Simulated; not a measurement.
**Swapping elements in the structure of Au**

These are results of DFT PBEsol, scalar-relativistic, plane waves, PAW, not measurements. Settings: 420 eV cutoff, 18×18×18 k-mesh, Gaussian smearing of 0.10 eV, no spin polarisation.

The relaxed crystal:

```cif
data_structure
_symmetry_space_group_name_H-M 'Im-3m'
_symmetry_Int_Tables_number 229
_cell_length_a 3.2421
_cell_length_b 3.2421
_cell_length_c 3.2421
_cell_angle_alpha 90.000
_cell_angle_beta 90.000
_cell_angle_gamma 90.000
_cell_volume 34.08
loop_
_atom_site_label
_atom_site_type_symbol
_atom_site_symmetry_multiplicity
_atom_site_Wyckoff_symbol
_atom_site_fract_x
_atom_site_fract_y
_atom_site_fract_z
_atom_site_occupancy
Au1 Au 2 a 0.00000 0.00000 0.00000 1
```

Each substitution replaces an element on all its sites; cell and atoms are then relaxed within the symmetry of the start. The crystals needn't be the stable forms of their compositions. Mesh and smearing follow each crystal's size and gap, and all runs are without spin polarisation.

Energies of formation count from the elements' standard states in the same functional (gases as molecules, bromine and mercury as crystals, carbon as graphite, phosphorus as black phosphorus), at zero temperature and without zero-point motion.

Spin-orbit coupling is left out, which matters for the bands and energies of heavy elements.

Rank these by volume per atom, smallest first.
A. Au (the start)
B. Cu (Au→Cu)
C. Hg (Au→Hg)
D. Ag (Au→Ag)
E. Pt (Au→Pt)

B (11.36 Å³), E (15.20 Å³), D (16.78 Å³), A (17.04 Å³), C (23.96 Å³).

Rank them by formation energy in this structure, most negative first. Some lie within 10 meV/atom of each other, which is a tie at this accuracy.
A. Hg (Au→Hg)
B. Pt (Au→Pt)
C. Ag (Au→Ag)
D. Cu (Au→Cu)
E. Au (the start)

A (0.008 eV/atom), E (0.019 eV/atom), D (0.042 eV/atom), C (0.046 eV/atom), B (0.108 eV/atom).

Timing: 10 of the runs behind this took 0.79 to 12 s of wall time each (median 3.5 s), on 1 to 4 threads of various AMD EPYC and Intel Xeon processors (where recorded). Launch command of the longest: `dft run input.yaml --threads 1 --pin off --max-ram 2560MiB --backend cpu --events-out ev --progress --plain --runs-dir out`. Some hosts were shared, so the times are rough. The program was a development build.
